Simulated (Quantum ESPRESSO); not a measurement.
LaP: zone-centre phonons under several settings

```
CELL_PARAMETERS angstrom
0.00000 3.01250 3.01250
3.01250 0.00000 3.01250
3.01250 3.01250 0.00000
ATOMIC_POSITIONS crystal
La 0.00000 0.00000 0.00000
P 0.50000 0.50000 0.50000
```

All runs used Quantum ESPRESSO 7.5; k mesh 8 × 8 × 8; relaxed cell; no spin polarisation; cutoff 612 eV; occupations cold, width 0.2 eV.

| level | potentials | volume (Å³/atom) | lowest optical mode without the field (cm⁻¹) |
| --- | --- | --- | --- |
| LDA | GBRV 1.5 LDA | 26.18 | 146 |
| PBE | GBRV 1.5 PBE | 27.73 | 133 |
| PBEsol | GBRV 1.5 PBEsol | 26.71 | 141 |
| revPBE | GBRV 1.5 PBE | 28.17 | 132 |
| AM05 | GBRV 1.5 PBE | 26.80 | 138 |
| PW91 | GBRV 1.5 PBE | ? | ? |
| vdW-DF-cx | GBRV 1.5 PBE | 26.92 | 147 |

Question: What stands in the row left open?

Answer: Volume 27.73 Å³/atom; lowest optical mode without the field 131 cm⁻¹.

Caveats: the potentials were made for another functional, which shifts forces and pressure (some runs).

For the row left open. Caveat: the potentials were made for another functional, which shifts forces and pressure.

Wall-clock times: AM05 phonon run, 88 s; PBEsol phonon run, 90 s; PW91 phonon run, 91 s; PBE phonon run, 95 s; LDA phonon run, 97 s; revPBE phonon run, 1.7 min; vdW-DF-cx phonon run, 3 min. They ran on 4 MPI ranks of AMD EPYC 9R45 (Zen 5). The times give a sense of scale, and aren't a controlled comparison. The hosts were shared with other jobs.
